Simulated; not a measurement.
# WO3 (100): surface energy and levels, part 3 of 4

Aim: for WO3, cut the (100) surface, relax it and get its surface energy and levels.

DFT PBE, scalar-relativistic, plane waves, PAW. The steps go on from the part before.

## (5) All atoms of the slab relaxed

input.yaml reads:

```yaml
crystal:
  lattice:
    - [4.0145958794, 0.0, 0.0]
    - [0.0, 5.3429800215, 0.0]
    - [0.0, 0.0, 29.6931950591]
  atoms:
    - { symbol: O, position: [0.0, 0.75, 0.252583125] }
    - { symbol: O, position: [0.0, 0.25, 0.252583125] }
    - { symbol: W, position: [0.0686387777, 0.0, 0.2975680114] }
    - { symbol: O, position: [0.5049758096, 0.0, 0.2975680114] }
    - { symbol: O, position: [0.0, 0.75, 0.3425528977] }
    - { symbol: O, position: [0.0, 0.25, 0.3425528977] }
    - { symbol: W, position: [0.9313612223, 0.5, 0.3875377841] }
    - { symbol: O, position: [0.4950241904, 0.5, 0.3875377841] }
    - { symbol: O, position: [0.0, 0.75, 0.4325226705] }
    - { symbol: O, position: [0.0, 0.25, 0.4325226705] }
    - { symbol: W, position: [0.0686387777, 0.0, 0.4775075568] }
    - { symbol: O, position: [0.5049758096, 0.0, 0.4775075568] }
    - { symbol: O, position: [0.0, 0.75, 0.5224924432] }
    - { symbol: O, position: [0.0, 0.25, 0.5224924432] }
    - { symbol: W, position: [0.9313612223, 0.5, 0.5674773295] }
    - { symbol: O, position: [0.4950241904, 0.5, 0.5674773295] }
    - { symbol: O, position: [0.0, 0.75, 0.6124622159] }
    - { symbol: O, position: [0.0, 0.25, 0.6124622159] }
    - { symbol: W, position: [0.0686387777, 0.0, 0.6574471023] }
    - { symbol: O, position: [0.5049758096, 0.0, 0.6574471023] }
    - { symbol: O, position: [0.0, 0.75, 0.7024319886] }
    - { symbol: O, position: [0.0, 0.25, 0.7024319886] }
    - { symbol: W, position: [0.9313612223, 0.5, 0.747416875] }
    - { symbol: O, position: [0.4950241904, 0.5, 0.747416875] }
basis:
  ecutwfc: 420
kpoints:
  mp_grid: { grid: [7, 5, 1] }
hamiltonian:
  xc: pbe
scf:
  occupations: { method: gaussian, width: 0.05 }
output:
  forces: true
  eigenvalues: true
relax:
  adjacent_minimum: "off"
  f_tol: 0.02
  max_steps: 60
efield:
  axis: 3
  dipole_correction: true
  ramp_width: 0.04
```

Started as:

```console
$ dft run input.yaml --threads 2 --pin off --max-ram 5120MiB --backend cpu --events-out ev --progress --plain --runs-dir out
```

Log:

```text
Warning: RAYON_NUM_THREADS=2 ignored (pool sized by the plan → 2); use --threads N
Engine: dft, x86_64-unknown-linux-gnu
Pseudopotentials: kind: paw
Pseudopotential: O, paw, valence charge 6, recommended cutoff 420 eV (normal), O.paw
Pseudopotential: W, paw, valence charge 14, recommended cutoff 420 eV (normal), W.paw
Functional definition: PBE
  parameter kappa = 0.804
  parameter beta = 0.06672455060314922
  exchange = pbe_x(kappa = kappa, mu = beta*pi^2/3)
  correlation = pbe_c(beta = beta)
Crystal: 24 atoms, lattice volume = 636.916 Å³
Basis set: ecut = 420 eV, 12383 PW (Γ), exchange–correlation on 54×72×400 points (8 copies of the dense FFT grid, shifted against one another)
Bands: 120, of which v1, the nominal top of the filled ones, is band 96 counted from 1 (95 counted from 0)
Symmetry: 2 space group operations
Space group: Pm (ITA 6), of the structure as read, at distance tolerance 8.6e-5 Å
k-points: 12 of 35 (time reversal used)
Non-local potential: O, projectors of the file, l = 0: 2, l = 1: 2, l = 2: 1
Non-local potential: W, projectors of the file, l = 0: 3, l = 1: 2, l = 2: 2, l = 3: 1
PAW form: soft (Blöchl's): semilocal exchange-correlation on the pseudo side does not see the compensation charge
PAW one-centre angular grid: O, 110 points (default); XC on 64 Gauss nodes
PAW one-centre angular grid: W, 590 points (default); XC on 64 Gauss nodes
Initial density: superposition of atomic densities (neutral atoms: chi_scale 0, normalization atom), corrected by the library's trained network
Initial wavefunctions: pseudopotential atomic-orbital guess
Functional: x = pbe(κ = 0.804, μ = 0.2195149727645171), c = pbe(β = 0.06672455060314922)
SCF iter   1: F=—  HF=-72521.093107 eV  |F-HF|=—  |Δ(HF+E_count)|=         —  Δρ=2.19e-2  dr2=2.30e1  ethr=1.77e-3  p=0.670 e·Å  D=1.90e-1 V/Å  ΔV_dip=-5.65 eV  dr2_dipole=1.81e1  V_vac-E_F(+/−)=3.88/9.54 eV  ⟨swp⟩=6.6  Hψ=5753  notcnv=0  defer=98
efield: sawtooth ramp at fractional position 0.9800 (placed from the atoms, in the widest stretch of the axis that holds none; the zero of the levels goes with the place), width 0.0400; the density the first Hamiltonian is built on has a dipole p = 0.670 e·Å; the dipole correction subtracts the counter field D = 1.90e-1 V/Å, which shifts the + side's vacuum level by -5.65 eV against the − side's; the planar-averaged density in the ramp window peaks in size at 5.2e-5 e/Å³
preconditioner: auto → LDOS  [metal: Δε(μ)=0.024 eV  Ē_g=10.492 eV  σ=0.050 eV  W_gap=0.27  n_scr=128 (ndim 8)  ℏωp=17.7 eV  f_vac=0.496  D(μ)=16.80/eV (n_scr^D=120)  β→1.0]
SCF iter   2: F=—  HF=-72520.762800 eV  |F-HF|=—  |Δ(HF+E_count)|=   3.30e-1  Δρ=1.48e-2  dr2=1.15e0  ethr=1.77e-3  p=0.681 e·Å  D=1.93e-1 V/Å  ΔV_dip=-5.74 eV  dr2_dipole=1.30e-3  V_vac-E_F(+/−)=3.63/9.37 eV  ⟨swp⟩=2.0  Hψ=1742  notcnv=0  defer=189
SCF iter   3: F=—  HF=-72520.691908 eV  |F-HF|=—  |Δ(HF+E_count)|=   7.09e-2  Δρ=6.97e-3  dr2=5.80e-1  ethr=6.01e-4  p=0.658 e·Å  D=1.87e-1 V/Å  ΔV_dip=-5.55 eV  dr2_dipole=7.83e-3  V_vac-E_F(+/−)=3.79/9.34 eV  ⟨swp⟩=2.0  Hψ=1800  notcnv=0  defer=189
SCF iter   4: F=—  HF=-72520.726882 eV  |F-HF|=—  |Δ(HF+E_count)|=   3.50e-2  Δρ=6.68e-3  dr2=3.60e-1  ethr=3.02e-4  p=0.656 e·Å  D=1.86e-1 V/Å  ΔV_dip=-5.53 eV  dr2_dipole=2.02e-2  V_vac-E_F(+/−)=3.79/9.32 eV  ⟨swp⟩=2.1  Hψ=2159  notcnv=0  defer=191
SCF iter   5: F=—  HF=-72520.687212 eV  |F-HF|=—  |Δ(HF+E_count)|=   3.97e-2  Δρ=2.83e-3  dr2=7.22e-2  ethr=1.88e-4  p=0.656 e·Å  D=1.86e-1 V/Å  ΔV_dip=-5.53 eV  dr2_dipole=1.05e-3  V_vac-E_F(+/−)=3.78/9.31 eV  ⟨swp⟩=2.0  Hψ=2326  notcnv=0  defer=193
SCF iter   6: F=—  HF=-72520.690800 eV  |F-HF|=—  |Δ(HF+E_count)|=   3.59e-3  Δρ=2.20e-3  dr2=4.70e-2  ethr=3.76e-5  p=0.657 e·Å  D=1.87e-1 V/Å  ΔV_dip=-5.54 eV  dr2_dipole=1.86e-3  V_vac-E_F(+/−)=3.77/9.31 eV  ⟨swp⟩=1.9  Hψ=1765  notcnv=0  defer=193
SCF iter   7: F=—  HF=-72520.691246 eV  |F-HF|=—  |Δ(HF+E_count)|=   4.46e-4  Δρ=1.60e-3  dr2=1.98e-2  ethr=2.45e-5  p=0.658 e·Å  D=1.87e-1 V/Å  ΔV_dip=-5.55 eV  dr2_dipole=5.98e-4  V_vac-E_F(+/−)=3.76/9.31 eV  ⟨swp⟩=2.0  Hψ=1578  notcnv=0  defer=193
SCF iter   8: F=—  HF=-72520.691324 eV  |F-HF|=—  |Δ(HF+E_count)|=   7.81e-5  Δρ=1.10e-3  dr2=9.58e-3  ethr=1.03e-5  p=0.659 e·Å  D=1.87e-1 V/Å  ΔV_dip=-5.56 eV  dr2_dipole=6.50e-4  V_vac-E_F(+/−)=3.76/9.31 eV  ⟨swp⟩=2.0  Hψ=1442  notcnv=0  defer=193
SCF iter   9: F=—  HF=-72520.689563 eV  |F-HF|=—  |Δ(HF+E_count)|=   1.76e-3  Δρ=6.73e-4  dr2=3.99e-3  ethr=4.99e-6  p=0.658 e·Å  D=1.87e-1 V/Å  ΔV_dip=-5.55 eV  dr2_dipole=3.13e-7  V_vac-E_F(+/−)=3.76/9.31 eV  ⟨swp⟩=2.0  Hψ=1713  notcnv=0  defer=195
SCF iter  10: F=—  HF=-72520.690179 eV  |F-HF|=—  |Δ(HF+E_count)|=   6.15e-4  Δρ=3.78e-4  dr2=1.89e-3  ethr=2.08e-6  p=0.657 e·Å  D=1.87e-1 V/Å  ΔV_dip=-5.54 eV  dr2_dipole=5.75e-4  V_vac-E_F(+/−)=3.77/9.31 eV  ⟨swp⟩=1.9  Hψ=1741  notcnv=0  defer=195
SCF iter  11: F=—  HF=-72520.690367 eV  |F-HF|=—  |Δ(HF+E_count)|=   1.88e-4  Δρ=2.46e-4  dr2=8.55e-4  ethr=9.83e-7  p=0.656 e·Å  D=1.86e-1 V/Å  ΔV_dip=-5.54 eV  dr2_dipole=3.29e-4  V_vac-E_F(+/−)=3.77/9.31 eV  ⟨swp⟩=2.0  Hψ=1709  notcnv=0  defer=195
SCF iter  12: F=—  HF=-72520.690436 eV  |F-HF|=—  |Δ(HF+E_count)|=   6.89e-5  Δρ=1.57e-4  dr2=2.27e-4  ethr=4.45e-7  p=0.656 e·Å  D=1.86e-1 V/Å  ΔV_dip=-5.53 eV  dr2_dipole=2.33e-5  V_vac-E_F(+/−)=3.77/9.30 eV  ⟨swp⟩=2.0  Hψ=1849  notcnv=0  defer=195
SCF iter  13: F=—  HF=-72520.690444 eV  |F-HF|=—  |Δ(HF+E_count)|=   8.59e-6  Δρ=4.34e-5  dr2=1.91e-5  ethr=1.18e-7  p=0.656 e·Å  D=1.86e-1 V/Å  ΔV_dip=-5.53 eV  dr2_dipole=9.27e-6  V_vac-E_F(+/−)=3.77/9.30 eV  ⟨swp⟩=2.0  Hψ=1980  notcnv=0  defer=195
SCF iter  14: F=—  HF=-72520.690464 eV  |F-HF|=—  |Δ(HF+E_count)|=   1.96e-5  Δρ=3.06e-5  dr2=1.15e-5  ethr=5.21e-9  p=0.656 e·Å  D=1.86e-1 V/Å  ΔV_dip=-5.53 eV  dr2_dipole=5.08e-6  V_vac-E_F(+/−)=3.77/9.30 eV  ⟨swp⟩=15.2  Hψ=6813  notcnv=0
SCF iter  15: F=-72520.690474 eV  HF=-72520.690482 eV  |F-HF|=7.65e-6  |Δ(HF+E_count)|=   1.78e-5  Δρ=2.20e-5  dr2=7.97e-6  ethr=5.21e-9  p=0.656 e·Å  D=1.86e-1 V/Å  ΔV_dip=-5.53 eV  dr2_dipole=2.65e-6  V_vac-E_F(+/−)=3.77/9.30 eV  ⟨swp⟩=8.5  Hψ=5344  notcnv=0
SCF 1 converged in 15 iterations: F = -72520.690474 eV  dr2 = 7.97e-6
relax step   1: F+E_penalty+E_count = -72520.69047401 eV  Δ(F+E_penalty+E_count) = +0.000e0 eV  max|allowed force component| = 6.384e0 eV/Å  Δτ_max = 0.0000 Å  (15 SCF iters, dr2 threshold 1.00e-5 eV, accepted)
[... from here on, the SCF cycles and remarks between the steps are left out ...]
relax step   2: F+E_penalty+E_count = -72522.17524301 eV  Δ(F+E_penalty+E_count) = -1.485e0 eV  max|allowed force component| = 2.944e0 eV/Å  Δτ_max = 0.1948 Å  (10 SCF iters, dr2 threshold 1.00e-4 eV, accepted)
relax step   3: F+E_penalty+E_count = -72523.19182689 eV  Δ(F+E_penalty+E_count) = -1.017e0 eV  max|allowed force component| = 2.466e0 eV/Å  Δτ_max = 0.1399 Å  (13 SCF iters, dr2 threshold 1.00e-4 eV, accepted)
relax step   4: F+E_penalty+E_count = -72523.79574219 eV  Δ(F+E_penalty+E_count) = -6.039e-1 eV  max|allowed force component| = 1.755e0 eV/Å  Δτ_max = 0.1763 Å  (16 SCF iters, dr2 threshold 1.00e-4 eV, accepted)
relax step   5: F+E_penalty+E_count = -72524.02534304 eV  Δ(F+E_penalty+E_count) = -2.296e-1 eV  max|allowed force component| = 6.753e-1 eV/Å  Δτ_max = 0.1413 Å  (11 SCF iters, dr2 threshold 1.00e-4 eV, accepted)
relax step   6: F+E_penalty+E_count = -72523.98235784 eV  Δ(F+E_penalty+E_count) = +4.299e-2 eV  max|allowed force component| = 4.190e-1 eV/Å  Δτ_max = 0.1806 Å  (12 SCF iters, dr2 threshold 6.75e-5 eV, rejected (line search))
relax step   7: F+E_penalty+E_count = -72524.04341245 eV  Δ(F+E_penalty+E_count) = -1.807e-2 eV  max|allowed force component| = 5.219e-1 eV/Å  Δτ_max = 0.0903 Å  (17 SCF iters, accepted)
relax step   8: F+E_penalty+E_count = -72524.07296264 eV  Δ(F+E_penalty+E_count) = -2.955e-2 eV  max|allowed force component| = 1.336e-1 eV/Å  Δτ_max = 0.0988 Å  (8 SCF iters, dr2 threshold 4.03e-5 eV, accepted)
relax step   9: F+E_penalty+E_count = -72524.07583979 eV  Δ(F+E_penalty+E_count) = -2.877e-3 eV  max|allowed force component| = 6.287e-2 eV/Å  Δτ_max = 0.0408 Å  (12 SCF iters, dr2 threshold 1.17e-6 eV, accepted)
relax step  10: F+E_penalty+E_count = -72524.07610250 eV  Δ(F+E_penalty+E_count) = -2.627e-4 eV  max|allowed force component| = 6.820e-2 eV/Å  Δτ_max = 0.0080 Å  (14 SCF iters, accepted)
relax step  11: F+E_penalty+E_count = -72524.07620462 eV  Δ(F+E_penalty+E_count) = -1.021e-4 eV  max|allowed force component| = 2.631e-2 eV/Å  Δτ_max = 0.0040 Å  (9 SCF iters, dr2 threshold 1.03e-6 eV, accepted)
relax step  12: F+E_penalty+E_count = -72524.07623580 eV  Δ(F+E_penalty+E_count) = -3.118e-5 eV  max|allowed force component| = 2.575e-3 eV/Å  Δτ_max = 0.0014 Å  (10 SCF iters, accepted)
SCF converged after 10 iterations
Free energy (F): -72524.076236 eV
Harris-Foulkes:  -72524.076235 eV  (|F-HF|=5.28e-7)
Internal energy: -72524.058757 eV  (E = F + TS)
E sigma→0 (E₀):  -72524.067497 eV
Entropy (-TS):   -0.017478 eV (-0.728 meV/atom)
Fermi energy:    0.536547 eV
Dipole field:    D = 0.165384 V/Å  (p = 0.582124 e·Å, saw-weighted, corrected)
Work function:   Φ+ = 4.0873 eV   Φ− = 8.9981 eV
Levels:          The Fermi level and band energies are counted from a zero that moves with the ramp; work functions are not
--- Per-component energies (eV) ---
  E_band       = -3298.147150
  E_kinetic    = 5796.011267
  E_local      = -166954.014416  (includes V_loc(G=0)·N_el)
  E_nonlocal   = 859.067332
  E_hartree    = 80737.156591
  E_xc         = -2901.792261
  E_vxc        = -3088.135165  (∫ρ·V_xc dr)
  E_paw        = -54212.404550  (= ΣΔE_a)
  E_vpaw       = -1381.770353  (= ΣTr[D̂ρ^β])
  E_aug_tail   = 0.043378  (compensation charges beyond the density's cutoff)
  E_efield     = 0.048137  (sawtooth field / dipole correction)
  E_vefield    = -3.687368  (∫n·V_field dr)
  E_ewald      = 64151.825765
  E_smearing   = -0.017478  (= −TS)
  E_closure    = 0.000000  (closes the sum)
  Σ components = -72524.076236   (vs F -72524.076236, Δ=0.00e0)
--- Forces (eV/Å), atoms counted from 1 ---
  atom   1  O     -0.00018291    -0.00032858    -0.00065503
  atom   2  O     -0.00018291     0.00032858    -0.00065503
  atom   3  W     -0.00107050     0.00000000     0.00177200
  atom   4  O      0.00122524     0.00000000     0.00008531
  atom   5  O      0.00041025     0.00018142    -0.00036095
  atom   6  O      0.00041025    -0.00018142    -0.00036095
  atom   7  W     -0.00006582     0.00000000    -0.00006028
  atom   8  O     -0.00107162     0.00000000     0.00031773
  atom   9  O     -0.00030078     0.00078487     0.00051953
  atom  10  O     -0.00030078    -0.00078487     0.00051953
  atom  11  W      0.00067427     0.00000000    -0.00151798
  atom  12  O      0.00023174     0.00000000     0.00026976
  atom  13  O      0.00019117    -0.00060617     0.00005350
  atom  14  O      0.00019117     0.00060617     0.00005350
  atom  15  W     -0.00257445     0.00000000     0.00234564
  atom  16  O      0.00156241     0.00000000    -0.00072664
  atom  17  O      0.00041461    -0.00066177    -0.00153856
  atom  18  O      0.00041461     0.00066177    -0.00153856
  atom  19  W     -0.00134115     0.00000000     0.00212027
  atom  20  O      0.00052386     0.00000000    -0.00010284
  atom  21  O      0.00043217    -0.00038348     0.00037460
  atom  22  O      0.00043217     0.00038348     0.00037460
  atom  23  W     -0.00005984     0.00000000    -0.00142685
  atom  24  O      0.00004186     0.00000000     0.00019557
  max |Σ_I F_I| component: 5.79e-5 eV/Å
--- Band table (eV; the first three rows and the last of 12) ---
  k-point 0: bands = ["-75.8396", "-75.6352", "-75.2595", "-74.6461", "-74.0142", "-73.0667", "-40.3253", "-40.2247", "-40.1758", "-40.1086", "-40.0805", "-39.6876", "-39.6295", "-39.5920", "-39.5226", "-39.0141", "-38.9787", "-38.9097", "-38.3825", "-38.3496", "-38.2823", "-37.4634", "-37.4464", "-37.3429", "-19.7050", "-18.9300", "-18.8291", "-18.7220", "-18.5293", "-18.1823", "-18.0668", "-17.9175", "-17.5734", "-17.4323", "-17.3015", "-16.9563", "-16.7675", "-16.6722", "-16.2897", "-16.1806", "-15.4190", "-15.1596", "-7.7137", "-7.0964", "-6.6817", "-6.1094", "-6.0637", "-5.7987", "-5.4250", "-5.3684", "-5.1694", "-4.9884", "-4.9383", "-4.7993", "-4.5363", "-4.5142", "-4.4432", "-4.3525", "-4.2138", "-4.0638", "-4.0256", "-3.8582", "-3.8428", "-3.6584", "-3.4977", "-3.4202", "-3.3998", "-3.1964", "-3.1932", "-3.0302", "-3.0101", "-2.8821", "-2.8297", "-2.7102", "-2.6432", "-2.5357", "-2.4590", "-2.2720", "-2.2258", "-2.0129", "-1.9386", "-1.8258", "-1.6881", "-1.6405", "-1.6345", "-1.4285", "-1.3674", "-1.1824", "-1.1042", "-1.0224", "-0.9097", "-0.7340", "-0.6951", "-0.5774", "-0.1353", "0.5437", "0.6746", "1.2374", "1.6481", "2.0584", "2.1354", "2.3699", "2.6959", "2.8237", "3.0030", "3.2928", "3.4825", "3.4858", "3.7118", "4.0518", "4.1191", "4.1779", "4.2765", "4.5147", "4.7292", "4.8744", "5.0819", "5.1538", "5.2194", "5.5785"]
[... 3 lines left out ...]
--- Relaxed structure (12 steps of the walk, 11 accepted, 0 SCFs on fresh bases) ---
  F+E_penalty+E_count = -72524.07623580 eV   max|allowed force component| = 2.575e-3 eV/Å
  atoms:
    - { symbol: O, position: [0.0025929896607302357, 0.7487247677751488, 0.244600839617099] }
    - { symbol: O, position: [0.0025929896607302357, 0.25127523222485115, 0.244600839617099] }
    - { symbol: W, position: [0.05634181983646636, 0.0, 0.28207703901798376] }
    - { symbol: O, position: [0.5124399059850223, 0.0, 0.2899772317956583] }
    - { symbol: O, position: [-0.00759178362911402, 0.7541507492206216, 0.33932334645351] }
    - { symbol: O, position: [-0.00759178362911402, 0.2458492507793782, 0.33932334645351] }
    - { symbol: W, position: [0.9392145240861147, 0.5, 0.3770328789869125] }
    - { symbol: O, position: [0.49779680991671515, 0.5, 0.38471375160661914] }
    - { symbol: O, position: [0.010471358739337432, 0.7453688332459405, 0.432778413527613] }
    - { symbol: O, position: [0.010471358739337432, 0.25463116675405933, 0.432778413527613] }
    - { symbol: W, position: [0.06324612743782122, 0.0, 0.47041632296010183] }
    - { symbol: O, position: [0.5039439947091808, 0.0, 0.4782322165341776] }
    - { symbol: O, position: [-0.008135854939427796, 0.7548211615964409, 0.526106739133617] }
    - { symbol: O, position: [-0.008135854939427796, 0.24517883840355892, 0.526106739133617] }
    - { symbol: W, position: [0.9389194801561568, 0.5, 0.5636914460443655] }
    - { symbol: O, position: [0.498182544513939, 0.5, 0.5714574452347019] }
    - { symbol: O, position: [0.010291488772827945, 0.7434786649617124, 0.6195623896662185] }
    - { symbol: O, position: [0.010291488772827945, 0.25652133503828745, 0.6195623896662185] }
    - { symbol: W, position: [0.06527045841873298, 0.0, 0.6567157035452342] }
    - { symbol: O, position: [0.5065508279395364, 0.0, 0.6638652481129158] }
    - { symbol: O, position: [-0.0043824783510672295, 0.7734044844893342, 0.7146016363232942] }
    - { symbol: O, position: [-0.0043824783510672295, 0.22659551551066573, 0.7146016363232942] }
    - { symbol: W, position: [0.923514570637602, 0.5, 0.7463759863386367] }
    - { symbol: O, position: [0.4880874958561391, 0.5, 0.7614980003799897] }
```


The steps of the relaxation:

```csv
step,energy from step 1 (eV/cell),largest force component (eV/Å)
1,0.0000,6.3845
2,-1.4848,2.9438
3,-2.5014,2.4660
4,-3.1053,1.7553
5,-3.3349,0.6753
6,-3.2919,0.4190
7,-3.3529,0.5219
8,-3.3825,0.1336
9,-3.3854,0.0629
10,-3.3856,0.0682
11,-3.3857,0.0263
12,-3.3858,0.0026
```

Step 1 is the start. Step 6 was tried and not accepted.

This gives work function 4.09 eV (top face), 9.00 eV (bottom face); dipole along +c 0.582 e·Å per cell.

Plane-averaged electrostatic potential energy of an electron across the slab, counted from the Fermi level:

(z (Å), V (eV)): (1.48, 9.00), (2.08, 9.00), (2.67, 9.00), (3.27, 9.00), (3.56, 9.00), (4.16, 9.00), (4.75, 9.00), (5.34, 8.99), (5.94, 8.89), (6.53, 7.89), (7.13, 1.31), (7.42, -0.13), (8.02, -1.61), (8.61, -4.81), (9.20, 2.29), (9.80, 0.83), (10.39, -1.19), (10.99, -4.08), (11.28, -5.80), (11.88, -0.39), (12.47, 0.94), (13.07, -1.82), (13.66, -3.56), (14.25, -5.80), (14.85, 1.54), (15.14, 1.10), (15.74, -2.40), (16.33, -3.18), (16.93, -6.91), (17.52, -0.22), (18.11, -1.07), (18.71, -3.20), (19.00, -3.44), (19.60, -7.74), (20.19, -2.11), (20.79, -0.65), (21.38, -5.02), (21.97, -5.64), (22.57, -6.68), (22.86, -3.39), (23.46, 2.66), (24.05, 3.78), (24.65, 4.01), (25.24, 4.07), (25.83, 4.08), (26.43, 4.09), (26.72, 4.09), (27.32, 4.09), (27.91, 4.09), (28.51, 4.09)

(Continued in part 4 of 4.)

Run times: 3 of the runs behind this (inputs of 24 atoms) needed 81 s to 15 min of wall time each, on 2 threads of Intel Xeon Platinum 8259CL (Skylake/Cascade Lake). Among them: PBE single point, 81 s; PBE relaxation, 15 min. Each time covers all that its run computed. The hosts were shared, and the program was a development build.
